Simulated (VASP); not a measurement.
# TlCl: optical spectrum of independent particles, by functional

TlCl, Pm-3m (no. 221), 2 atoms in the cell.

| Functional | ε at zero frequency, electronic | Mean energy of the absorption, weighted by Im ε (eV) | Refractive index at 633 nm | Refractive index at 1064 nm | Direct gap on the mesh (eV) | Time (s) |
|---|---|---|---|---|---|---|
| PBE | 5.72 | 8.14 | – | 2.45 | 2.08 | 4.2 |
| HSE06 | 4.62 | 9.25 | 2.24 | 2.18 | 2.86 | 583 |
| DDH | 4.06 | 9.75 | 2.08 | 2.04 | 3.38 | 585 |
| HSEsol | 4.76 | 9.10 | 2.28 | 2.21 | 2.72 | 419 |

Limits: Spin-orbit coupling is left out, which can matter with atoms this heavy; the pull between electron and hole is left out; row 1: the onset follows the functional's gap, which semilocal functionals usually make too small.

## Input of the first row

INCAR:
```
PREC = Accurate
ENCUT = 300
ISMEAR = 0
SIGMA = 0.02
EDIFF = 1E-7
LASPH = T
KPAR = 4
LWAVE = T
LCHARG = F
LOPTICS = T
ALGO = Normal
NBANDS = 26
NEDOS = 2000
CSHIFT = 0.1
GGA = PE
```

KPOINTS:
```
k-points
0
Gamma
  8 8 8
```

POSCAR:
```
TlCl
1.0
    3.8340000000      0.0000000000      0.0000000000
    0.0000000000      3.8340000000      0.0000000000
    0.0000000000      0.0000000000      3.8340000000
Tl Cl
1 1
Direct
    0.0000000000      0.0000000000      0.0000000000
    0.5000000000      0.5000000000      0.5000000000
```

Commands:
```
cat potpaw_PBE.64/Tl_d/POTCAR potpaw_PBE.64/Cl/POTCAR > POTCAR
mpirun -np 4 vasp_std > vasp.out
```

VASP 6.6.1 took 4.2 s on 4 cores (Intel Xeon 6975P-C (Granite Rapids)), a shared host.
